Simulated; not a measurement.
# LuPd3: elastic constants, part 2 of 3

The task, for LuPd3: relax the cell, relax to small forces and stress and get the elastic tensor.

DFT PBEsol, scalar-relativistic, plane waves, PAW. Earlier steps stand in the parts before.

**4. Relaxing to 0.001 eV/Å, with the smearing for a metal**

Response functions are second derivatives at a minimum, so forces and stress are first brought close to zero on the mesh and occupations that the response runs use.

The input, input.yaml:

```yaml
crystal:
  lattice:
    - [4.0181394536, 0.0, 0.0]
    - [0.0, 4.0181394536, 0.0]
    - [0.0, 0.0, 4.0181394536]
  atoms:
    - { symbol: Lu, position: [0.0, 0.0, 0.0] }
    - { symbol: Pd, position: [0.0, 0.5, 0.5] }
    - { symbol: Pd, position: [0.5, 0.0, 0.5] }
    - { symbol: Pd, position: [0.5, 0.5, 0.0] }
basis:
  ecutwfc: 420
kpoints:
  mp_grid: { grid: [10, 10, 10] }
hamiltonian:
  xc: pbesol
scf:
  occupations: { method: fermi_dirac, width: 0.15 }
output:
  forces: true
  stress: true
  eigenvalues: true
relax:
  adjacent_minimum: "off"
  f_tol: 0.001
  max_steps: 60
  cell: { stress_tol: 0.01 }
```

Started as:

```
> dft run input.yaml --threads 2 --pin off --max-ram 5120MiB --backend cpu --events-out ev --progress --plain --runs-dir out
```

The log of the run:

```text
Warning: RAYON_NUM_THREADS=2 ignored (pool sized by the plan → 2); use --threads N
band count auto-derived: 49 (N_el = 79.0; filled up to band 40; 48 by the electrons, moments and atoms)
Engine: dft, x86_64-unknown-linux-gnu
Pseudopotentials: kind: paw
Pseudopotential: Lu, paw, valence charge 25, recommended cutoff 420 eV (normal), Lu.paw
Pseudopotential: Pd, paw, valence charge 18, recommended cutoff 420 eV (normal), Pd.paw
Functional definition: PBEsol
  exchange = pbesol_x
  correlation = pbesol_c
Crystal: 4 atoms, lattice volume = 64.875 Å³
Basis set: ecut = 420 eV, 1309 PW (Γ), exchange–correlation on 54×54×54 points (8 copies of the dense FFT grid, shifted against one another)
Bands: 49, of which v1, the nominal top of the filled ones, is band 40 counted from 1 (39 counted from 0)
Symmetry: 48 space group operations
Space group: Pm-3m (ITA 221), of the structure as read, at distance tolerance 4.0e-5 Å
k-points: 56 of 1000
Non-local potential: Lu, projectors of the file, l = 0: 3, l = 1: 2, l = 2: 2, l = 3: 3
Non-local potential: Pd, projectors of the file, l = 0: 2, l = 1: 2, l = 2: 2, l = 3: 1
PAW form: soft (Blöchl's): semilocal exchange-correlation on the pseudo side does not see the compensation charge
PAW frozen core: Lu, regenerated for the run's functional, and the local potential with it (the file was generated under x = pbe(κ = 0.804, μ = 0.2195149727645171), c = pbe(β = 0.06672455060314922))
PAW frozen core: Pd, regenerated for the run's functional, and the local potential with it (the file was generated under x = pbe(κ = 0.804, μ = 0.2195149727645171), c = pbe(β = 0.06672455060314922))
PAW one-centre angular grid: Lu, 590 points (default); XC on 64 Gauss nodes
PAW one-centre angular grid: Pd, 590 points (default); XC on 64 Gauss nodes
Initial density: superposition of atomic densities (neutral atoms: chi_scale 0, normalization atom), corrected by the library's trained network
Initial wavefunctions: pseudopotential atomic-orbital guess
Functional: x = pbesol(κ = 0.804, μ = 0.12345679012345678), c = pbesol(β = 0.046)
SCF iter   1: F=—  HF=-35335.103467 eV  |F-HF|=—  |Δ(HF+E_count)|=         —  Δρ=1.31e-2  dr2=1.45e-1  ethr=1.77e-3  ⟨swp⟩=6.8  Hψ=11806  notcnv=0
preconditioner: auto → Kerker (q_TF=auto, 2.819 Å⁻¹)  [metal: Δε(μ)=0.071 eV  Ē_g=11.239 eV  σ=0.150 eV  W_gap=0.12  n_scr=26 (ndim 8)  ℏωp=33.6 eV  f_vac=0.000  D(μ)=2.33/eV (n_scr^D=18)]
SCF iter   2: F=—  HF=-35335.079348 eV  |F-HF|=—  |Δ(HF+E_count)|=   2.41e-2  Δρ=5.47e-3  dr2=3.19e-2  ethr=1.83e-4  ⟨swp⟩=2.0  Hψ=5184  notcnv=0  defer=1
SCF iter   3: F=—  HF=-35335.076411 eV  |F-HF|=—  |Δ(HF+E_count)|=   2.94e-3  Δρ=1.79e-3  dr2=2.03e-3  ethr=4.04e-5  ⟨swp⟩=2.1  Hψ=3921  notcnv=0  defer=1
SCF iter   4: F=—  HF=-35335.074688 eV  |F-HF|=—  |Δ(HF+E_count)|=   1.72e-3  Δρ=1.19e-3  dr2=1.50e-3  ethr=2.57e-6  ⟨swp⟩=3.0  Hψ=5572  notcnv=0  defer=2
SCF iter   5: F=—  HF=-35335.074231 eV  |F-HF|=—  |Δ(HF+E_count)|=   4.57e-4  Δρ=5.31e-4  dr2=2.16e-4  ethr=1.90e-6  ⟨swp⟩=2.0  Hψ=4497  notcnv=0  defer=2
SCF iter   6: F=—  HF=-35335.074202 eV  |F-HF|=—  |Δ(HF+E_count)|=   2.92e-5  Δρ=1.65e-4  dr2=1.92e-5  ethr=2.73e-7  ⟨swp⟩=2.0  Hψ=4757  notcnv=0  defer=2
SCF iter   7: F=—  HF=-35335.074208 eV  |F-HF|=—  |Δ(HF+E_count)|=   6.40e-6  Δρ=5.18e-5  dr2=1.00e-6  ethr=2.43e-8  ⟨swp⟩=2.1  Hψ=4935  notcnv=0  defer=2
SCF iter   8: F=-35335.074208 eV  HF=-35335.074208 eV  |F-HF|=2.52e-8  |Δ(HF+E_count)|=   4.57e-7  Δρ=8.51e-6  dr2=3.79e-8  ethr=1.27e-10  ⟨swp⟩=11.1  Hψ=19622  notcnv=0
SCF 1 converged in 8 iterations: F = -35335.074208 eV  dr2 = 3.79e-8
relax step   1: F+E_penalty+E_count = -35335.07420785 eV  Δ(F+E_penalty+E_count) = +0.000e0 eV  max|allowed force component| = 2.925e-29 eV/Å  Δτ_max = 0.0000 Å  P = +0.014 GPa  Ω = 64.875 Å³  (8 SCF iters, dr2 threshold 1.00e-7 eV, accepted)
Crystal: 4 atoms, lattice volume = 64.888 Å³
Initial density: handed on by an earlier stage of this run
Initial wavefunctions: those handed on with the density
iter 1 solved again at ethr=6.39e-9 eV; its pass at ethr=3.10e-3 eV (dr2=5.05e-6 eV) is discarded
SCF iter   1: F=—  HF=-35335.074190 eV  |F-HF|=—  |Δ(HF+E_count)|=         —  Δρ=6.60e-5  dr2=5.40e-6  ethr=6.39e-9  ⟨swp⟩=2.0  Hψ=10901  notcnv=0
preconditioner: auto → Kerker (q_TF=auto, 2.819 Å⁻¹)  [metal: Δε(μ)=0.070 eV  Ē_g=11.286 eV  σ=0.150 eV  W_gap=0.11  n_scr=26 (ndim 8)  ℏωp=33.6 eV  f_vac=0.000  D(μ)=2.05/eV (n_scr^D=18)]
SCF iter   2: F=—  HF=-35335.074203 eV  |F-HF|=—  |Δ(HF+E_count)|=   1.24e-5  Δρ=3.76e-5  dr2=2.00e-6  ethr=6.39e-9  ⟨swp⟩=1.0  Hψ=2744  notcnv=0
SCF iter   3: F=—  HF=-35335.074203 eV  |F-HF|=—  |Δ(HF+E_count)|=   2.20e-7  Δρ=1.35e-5  dr2=1.97e-7  ethr=2.53e-9  ⟨swp⟩=2.0  Hψ=3767  notcnv=0
SCF iter   4: F=—  HF=-35335.074202 eV  |F-HF|=—  |Δ(HF+E_count)|=   1.52e-7  Δρ=1.14e-5  dr2=6.84e-8  ethr=2.50e-10  ⟨swp⟩=3.0  Hψ=5168  notcnv=0
SCF iter   5: F=—  HF=-35335.074202 eV  |F-HF|=—  |Δ(HF+E_count)|=  7.35e-10  Δρ=1.08e-5  dr2=8.22e-8  ethr=8.66e-11  ⟨swp⟩=2.8  Hψ=5482  notcnv=0
SCF iter   6: F=—  HF=-35335.074202 eV  |F-HF|=—  |Δ(HF+E_count)|=   1.99e-8  Δρ=1.73e-6  dr2=2.71e-9  ethr=8.66e-11  ⟨swp⟩=2.2  Hψ=4461  notcnv=0
SCF iter   7: F=-35335.074202 eV  HF=-35335.074202 eV  |F-HF|=1.24e-10  |Δ(HF+E_count)|=  9.68e-10  Δρ=4.05e-7  dr2=1.63e-10  ethr=1.00e-12  ⟨swp⟩=5.2  Hψ=15684  notcnv=0
SCF 2 converged in 7 iterations: F = -35335.074202 eV  dr2 = 1.63e-10
relax step   2: F+E_penalty+E_count = -35335.07420238 eV  Δ(F+E_penalty+E_count) = +5.474e-6 eV  max|allowed force component| = 2.630e-29 eV/Å  Δτ_max = 0.0000 Å  P = -0.019 GPa  Ω = 64.888 Å³  energy of the carried Pulay correction = -5.267e-6 eV  (7 SCF iters, dr2 threshold 5.03e-10 eV, rejected (line search))
Crystal: 4 atoms, lattice volume = 64.880 Å³
iter 1 solved again at ethr=2.10e-9 eV; its pass at ethr=3.10e-3 eV (dr2=1.66e-6 eV) is discarded
SCF iter   1: F=—  HF=-35335.074193 eV  |F-HF|=—  |Δ(HF+E_count)|=         —  Δρ=3.80e-5  dr2=1.78e-6  ethr=2.10e-9  ⟨swp⟩=2.0  Hψ=10917  notcnv=0
preconditioner: auto → Kerker (q_TF=auto, 2.819 Å⁻¹)  [metal: Δε(μ)=0.070 eV  Ē_g=11.286 eV  σ=0.150 eV  W_gap=0.11  n_scr=26 (ndim 8)  ℏωp=33.6 eV  f_vac=0.000  D(μ)=2.06/eV (n_scr^D=18)]
SCF iter   2: F=—  HF=-35335.074206 eV  |F-HF|=—  |Δ(HF+E_count)|=   1.28e-5  Δρ=2.14e-5  dr2=6.64e-7  ethr=2.10e-9  ⟨swp⟩=1.0  Hψ=2744  notcnv=0
SCF iter   3: F=—  HF=-35335.074206 eV  |F-HF|=—  |Δ(HF+E_count)|=   9.27e-8  Δρ=7.53e-6  dr2=5.20e-8  ethr=8.40e-10  ⟨swp⟩=2.0  Hψ=3818  notcnv=0
SCF iter   4: F=—  HF=-35335.074206 eV  |F-HF|=—  |Δ(HF+E_count)|=   2.54e-8  Δρ=5.94e-6  dr2=2.13e-8  ethr=6.58e-11  ⟨swp⟩=3.0  Hψ=5090  notcnv=0
SCF iter   5: F=—  HF=-35335.074206 eV  |F-HF|=—  |Δ(HF+E_count)|=   5.62e-9  Δρ=4.39e-6  dr2=1.62e-8  ethr=2.70e-11  ⟨swp⟩=2.3  Hψ=5055  notcnv=0
SCF iter   6: F=—  HF=-35335.074206 eV  |F-HF|=—  |Δ(HF+E_count)|=   3.14e-9  Δρ=5.07e-7  dr2=3.94e-10  ethr=2.05e-11  ⟨swp⟩=2.4  Hψ=4520  notcnv=0
SCF iter   7: F=—  HF=-35335.074206 eV  |F-HF|=—  |Δ(HF+E_count)|=  1.82e-10  Δρ=1.77e-7  dr2=3.20e-11  ethr=1.00e-12  ⟨swp⟩=2.1  Hψ=4640  notcnv=0
SCF iter   8: F=—  HF=-35335.074206 eV  |F-HF|=—  |Δ(HF+E_count)|=  1.46e-11  Δρ=4.19e-8  dr2=2.79e-12  ethr=1.00e-12  ⟨swp⟩=1.0  Hψ=2746  notcnv=0
SCF iter   9: F=—  HF=-35335.074206 eV  |F-HF|=—  |Δ(HF+E_count)|=  7.28e-12  Δρ=5.78e-8  dr2=1.63e-12  ethr=1.00e-12  ⟨swp⟩=7.0  Hψ=15255  notcnv=0
SCF iter  10: F=-35335.074206 eV  HF=-35335.074206 eV  |F-HF|=0.00e0  |Δ(HF+E_count)|=  1.46e-11  Δρ=8.09e-9  dr2=3.16e-14  ethr=1.00e-12  ⟨swp⟩=5.8  Hψ=12525  notcnv=0
SCF 3 converged in 10 iterations: F = -35335.074206 eV  dr2 = 3.16e-14
relax step   3: F+E_penalty+E_count = -35335.07420589 eV  Δ(F+E_penalty+E_count) = +1.957e-6 eV  max|allowed force component| = 2.935e-29 eV/Å  Δτ_max = 0.0000 Å  P = -0.000 GPa  Ω = 64.880 Å³  energy of the carried Pulay correction = -2.231e-6 eV  (10 SCF iters, accepted)
Initial wavefunctions: pseudopotential atomic-orbital guess (no wavefunctions were taken with the density)
iter 1 solved again at ethr=2.74e-8 eV; its pass at ethr=3.10e-3 eV (dr2=2.17e-5 eV) is discarded
SCF iter   1: F=—  HF=-35335.074194 eV  |F-HF|=—  |Δ(HF+E_count)|=         —  Δρ=1.27e-6  dr2=2.71e-10  ethr=2.74e-8  ⟨swp⟩=5.0  Hψ=23570  notcnv=0
eigensolver tolerance schedule: the retry pair's looser diagonalisation over-reported the residual by 79854.06 of it (diagonalisation noise at 2.41 of the residual, at the tolerance the schedule requests for it); recorded, not acted on — ethr = c·dr2/N_el stays at c = 1.0e-1
SCF iter   2: F=—  HF=-35335.074206 eV  |F-HF|=—  |Δ(HF+E_count)|=   1.16e-5  Δρ=5.74e-7  dr2=4.88e-11  ethr=1.00e-12  ⟨swp⟩=4.7  Hψ=9720  notcnv=0
SCF iter   3: F=—  HF=-35335.074206 eV  |F-HF|=—  |Δ(HF+E_count)|=  1.46e-11  Δρ=3.94e-7  dr2=2.34e-11  ethr=1.00e-12  ⟨swp⟩=1.0  Hψ=2745  notcnv=0
SCF iter   4: F=—  HF=-35335.074206 eV  |F-HF|=—  |Δ(HF+E_count)|=  1.46e-11  Δρ=3.18e-7  dr2=1.54e-11  ethr=1.00e-12  ⟨swp⟩=1.0  Hψ=2745  notcnv=0
SCF iter   5: F=—  HF=-35335.074206 eV  |F-HF|=—  |Δ(HF+E_count)|=  7.28e-12  Δρ=1.84e-7  dr2=5.59e-12  ethr=1.00e-12  ⟨swp⟩=1.2  Hψ=2763  notcnv=0
SCF iter   6: F=—  HF=-35335.074206 eV  |F-HF|=—  |Δ(HF+E_count)|=  7.28e-12  Δρ=1.38e-7  dr2=3.16e-12  ethr=1.00e-12  ⟨swp⟩=1.4  Hψ=2801  notcnv=0
SCF iter   7: F=—  HF=-35335.074206 eV  |F-HF|=—  |Δ(HF+E_count)|=    0.00e0  Δρ=1.12e-7  dr2=2.11e-12  ethr=1.00e-12  ⟨swp⟩=1.3  Hψ=2795  notcnv=0
iter 8 did not close the SCF: its close was put off for the readings that it lacked (scf_convergence_deferred on its scf_iter line)
SCF iter   8: F=-35335.074206 eV  HF=-35335.074206 eV  |F-HF|=7.28e-12  |Δ(HF+E_count)|=  7.28e-12  Δρ=9.11e-8  dr2=1.40e-12  ethr=1.00e-12  ⟨swp⟩=1.3  Hψ=2793  notcnv=0
iter 9 did not close the SCF: its close was put off for the readings that it lacked (scf_convergence_deferred on its scf_iter line)
SCF iter   9: F=-35335.074206 eV  HF=-35335.074206 eV  |F-HF|=0.00e0  |Δ(HF+E_count)|=    0.00e0  Δρ=8.10e-8  dr2=1.11e-12  ethr=1.00e-12  ⟨swp⟩=1.3  Hψ=2771  notcnv=0
iter 10 did not close the SCF: its close was put off for the readings that it lacked (scf_convergence_deferred on its scf_iter line)
SCF iter  10: F=-35335.074206 eV  HF=-35335.074206 eV  |F-HF|=0.00e0  |Δ(HF+E_count)|=  7.28e-12  Δρ=3.17e-9  dr2=3.30e-15  ethr=1.00e-12  ⟨swp⟩=1.2  Hψ=2766  notcnv=0
iter 11 did not close the SCF: its close was put off for the readings that it lacked (scf_convergence_deferred on its scf_iter line)
SCF iter  11: F=-35335.074206 eV  HF=-35335.074206 eV  |F-HF|=1.46e-11  |Δ(HF+E_count)|=    0.00e0  Δρ=1.48e-9  dr2=1.04e-15  ethr=1.00e-12  ⟨swp⟩=1.3  Hψ=2796  notcnv=0  recentre
SCF iter  12: F=-35335.074206 eV  HF=-35335.074206 eV  |F-HF|=7.28e-12  |Δ(HF+E_count)|=  7.28e-12  Δρ=7.49e-10  dr2=1.49e-16  ethr=1.00e-12  ⟨swp⟩=5.2  Hψ=12244  notcnv=0
SCF 4 converged in 12 iterations: F = -35335.074206 eV  dr2 = 1.49e-16
relax step   4: F+E_penalty+E_count = -35335.07420589 eV  Δ(F+E_penalty+E_count) = +1.455e-11 eV  max|allowed force component| = 1.578e-29 eV/Å  Δτ_max = 0.0000 Å  P = +0.000 GPa  Ω = 64.880 Å³  stress off target by 1.97e-5 GPa  SCF on the basis re-selected at this cell (its energy is not comparable with the rows above)  (12 SCF iters)
basis re-selected at this cell: Δ(F+E_penalty+E_count) = +1.455e-11 eV, ΔP = +0.000 GPa vs the last step (what re-selecting the basis moved, of the pressure what is left beyond the Pulay correction that the steps carried, after the strain that the cell walked since its last selection, with what the two solves' SCF thresholds leave and, on support functions, any second-order correction that the steps lacked; it is no measure of the basis error at this ecutwfc). This SCF's stress stands 1.97e-5 GPa from its target on what of the cell is left free (relax.cell.stress_tol is 1.00e-2 GPa) and its largest allowed force component is 1.58e-29 eV/Å (relax.f_tol is 1.00e-3 eV/Å): within both
SCF converged after 12 iterations
Free energy (F): -35335.074206 eV
Harris-Foulkes:  -35335.074206 eV  (|F-HF|=7.28e-12)
Internal energy: -35334.917280 eV  (E = F + TS)
E sigma→0 (E₀):  -35334.995743 eV
Entropy (-TS):   -0.156925 eV (-39.231 meV/atom)
Fermi energy:    19.592202 eV
--- Per-component energies (eV) ---
  E_band       = -259.990674
  E_kinetic    = 1968.667021
  E_local      = -11159.391971  (includes V_loc(G=0)·N_el)
  E_nonlocal   = 1239.113146
  E_hartree    = 4615.755531
  E_xc         = -723.348546
  E_vxc        = -896.082643  (∫ρ·V_xc dr)
  E_paw        = -18311.814677  (= ΣΔE_a)
  E_vpaw       = -643.807852  (= ΣTr[D̂ρ^β])
  E_aug_tail   = 0.000561  (compensation charges beyond the density's cutoff)
  E_ewald      = -12965.998086
  E_core_change = 2.099740  (= ΣΔE_core)
  E_smearing   = -0.156925  (= −TS)
  E_closure    = 0.000000  (closes the sum)
  Σ components = -35335.074206   (vs F -35335.074206, Δ=0.00e0)
--- Forces (eV/Å), atoms counted from 1 ---
  atom   1  Lu     0.00000000    -0.00000000     0.00000000
  atom   2  Pd     0.00000000    -0.00000000     0.00000000
  atom   3  Pd    -0.00000000     0.00000000     0.00000000
  atom   4  Pd     0.00000000    -0.00000000     0.00000000
  max |Σ_I F_I| component: 2.10e-29 eV/Å
--- Stress (GPa, compression-positive) ---
        0.000020       0.000000       0.000000
        0.000000       0.000020      -0.000000
        0.000000      -0.000000       0.000020
  P = ⅓ Tr σ = 0.0000 GPa (0.000 kbar)
--- Band table (eV; the first three rows and the last of 56) ---
  k-point 0: bands = ["-64.4058", "-64.3700", "-64.3700", "-35.5348", "-30.2512", "-30.2512", "-30.2512", "-30.1694", "-30.1694", "-30.1694", "-30.0043", "-30.0043", "-30.0043", "-6.2863", "-6.2863", "-6.2863", "12.5828", "14.6047", "14.6047", "14.7046", "15.0203", "15.0203", "15.0203", "15.6853", "15.6853", "15.6853", "15.6975", "15.6975", "15.6975", "15.7021", "17.2229", "17.2229", "17.2229", "18.5623", "18.5623", "19.1264", "19.5754", "19.5754", "19.5754", "23.0989", "23.0989", "23.0989", "23.6723", "23.6723", "26.2731", "26.2731", "26.2731", "30.7997", "30.9051"]
  k-point 1: bands = ["-64.4050", "-64.3708", "-64.3700", "-35.5349", "-30.2487", "-30.2487", "-30.2471", "-30.1701", "-30.1701", "-30.1696", "-30.0083", "-30.0061", "-30.0061", "-6.2953", "-6.2873", "-6.2873", "12.7124", "14.6626", "14.6865", "14.7680", "15.0520", "15.0844", "15.0844", "15.6817", "15.6817", "15.6845", "15.7010", "15.7010", "15.7040", "15.7100", "17.1708", "17.2638", "17.2638", "18.4966", "18.5731", "19.0590", "19.3525", "19.3525", "19.5756", "22.2058", "23.1089", "23.1089", "23.5988", "24.1579", "26.2394", "26.3143", "26.3143", "30.2723", "30.9805"]
  k-point 2: bands = ["-64.4028", "-64.3730", "-64.3700", "-35.5353", "-30.2415", "-30.2415", "-30.2357", "-30.1725", "-30.1725", "-30.1701", "-30.0197", "-30.0109", "-30.0109", "-6.3188", "-6.2900", "-6.2900", "13.0884", "14.8102", "14.9189", "14.9471", "15.1383", "15.2671", "15.2671", "15.6729", "15.6729", "15.6834", "15.7188", "15.7188", "15.7266", "15.7387", "17.0228", "17.3696", "17.3696", "18.3127", "18.5946", "18.8195", "18.8195", "18.8677", "19.5761", "20.8814", "22.9715", "22.9715", "23.3993", "24.4265", "26.1552", "26.6323", "26.6323", "29.3793", "31.1926"]
  k-point 55: bands = ["-64.3818", "-64.3818", "-64.3818", "-35.5316", "-30.2736", "-30.2736", "-30.2736", "-30.2249", "-30.0997", "-30.0997", "-30.0997", "-29.9727", "-29.9727", "-6.3346", "-6.3346", "-6.3346", "14.6691", "14.7597", "14.7597", "14.7597", "15.6729", "15.6890", "15.6890", "15.6890", "15.7007", "15.7007", "15.7007", "16.6300", "16.6300", "16.6300", "17.3415", "17.3415", "17.3415", "17.5878", "17.5878", "19.2410", "19.2410", "19.2410", "20.3500", "21.1132", "21.1132", "21.1132", "22.5922", "22.5922", "22.5922", "25.9375", "25.9375", "28.1817", "30.6737"]
--- Relaxed structure (3 steps of the walk, 2 accepted, 1 SCFs on fresh bases) ---
  F+E_penalty+E_count = -35335.07420589 eV   max|allowed force component| = 1.578e-29 eV/Å   (the final SCF, on the basis selected at the relaxed cell)
  cell:  # Å, volume = 64.8805 Å³
    - [4.018260237998216, -1.6049416203226965e-35, -1.6049416203226965e-35]
    - [-1.6049416203226965e-35, 4.018260237998216, -1.6049416203226965e-35]
    - [-1.6049416203226965e-35, -1.6049416203226965e-35, 4.018260237998216]
  atoms:
    - { symbol: Lu, position: [-1.5155340390234928e-47, 0.0, -6.811388939431429e-49] }
    - { symbol: Pd, position: [-2.332922677203973e-47, 0.5, 0.5] }
    - { symbol: Pd, position: [0.5, -3.632955432192817e-48, 0.5] }
    - { symbol: Pd, position: [0.5, 0.5, -3.40577043183498e-48] }
```

Run time: 98 s. Hardware: 2 threads of Intel Xeon at 2.50GHz (Skylake/Cascade Lake), shared host; peak memory 0.48 GiB.

The steps of the relaxation:

| step | E - E(step 1) (eV/cell) | largest force component (eV/Å) | pressure (GPa) | volume (Å³) |
| --- | --- | --- | --- | --- |
| 1 | 0.0000 | 0.0000 | 0.01 | 64.87 |
| 2 | 0.0000 | 0.0000 | -0.02 | 64.89 |
| 3 | 0.0000 | 0.0000 | 0.00 | 64.88 |
| 4 | 0.0000 | 0.0000 | 0.00 | 64.88 |

Step 1 is the start. Step 4 repeats the geometry before it on a plane-wave basis chosen anew for that cell, so its energy need not be comparable with the rows above. Step 2 was tried and not accepted.

|  | before | after | change |
| --- | --- | --- | --- |
| a (Å) | 4.018 | 4.018 | 0.0 % |
| b (Å) | 4.018 | 4.018 | 0.0 % |
| c (Å) | 4.018 | 4.018 | 0.0 % |
| volume (Å³/atom) | 16.22 | 16.22 | 0.0 % |
| shortest distance (Å) | 2.841 | 2.841 | 0.0 % |
| space group (0.01 Å) | Pm-3m | Pm-3m | same |

The run keeps the 48 symmetry operations of the start, so it could not have lowered the symmetry.

[end of part 2 of 3]
